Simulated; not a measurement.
The system is SrTl.

```xyz
2
Lattice="4.0320 0.0000 0.0000 0.0000 4.0320 0.0000 0.0000 0.0000 4.0320" Properties=species:S:1:pos:R:3 pbc="T T T"
Tl    2.0160    2.0160    2.0160
Sr    0.0000    0.0000    0.0000
```

Base run:

```yaml
Program: an electronic-structure code
Functional: revPBE
Potentials_or_basis: built-in PAW
Cutoff: "420 eV (not typed: the program's choice for these potentials)"
k_mesh: 7 × 7 × 7
Occupations: fermi-dirac, width 0.05 eV
Spin: no spin polarisation
```

Its results: band gap on the k mesh none (metal or under the smearing width); pressure 2.6 GPa.

**Question.** After a change of settings the same cell gave: band gap on the k mesh none (metal or under the smearing width); pressure 0.5 GPa. Which change was it?
A. functional from revPBE to RPBE
B. functional from revPBE to PBEsol
C. functional from revPBE to LDA
D. functional from revPBE to r2SCAN; cutoff from 420 eV (not typed: the program's choice for these potentials) to 500 eV (not typed: the program's choice for these potentials)

**Answer.** D.

Caveats: spin-orbit coupling is left out, which moves the levels of the heavy elements; the PAW data sets come from PBE, with cores solved anew for the run's functional, which leaves a small shift of forces and pressure.

Runs at the PBE level aren't shown here.

Cost: 6 timed runs behind this (inputs of 2 atoms) needed 2.9 to 5.9 s of wall time each (median 4.1 s), on 2 threads of Intel Xeon at 2.7 GHz. For example: PBEsol band structure, 3.2 s; LDA band structure, 3.5 s; revPBE band structure, 4.8 s; RPBE band structure, 5.3 s; r2SCAN band structure, 5.9 s. The times give a sense of scale, and aren't a controlled comparison. The hosts were shared, and the program was a development build.
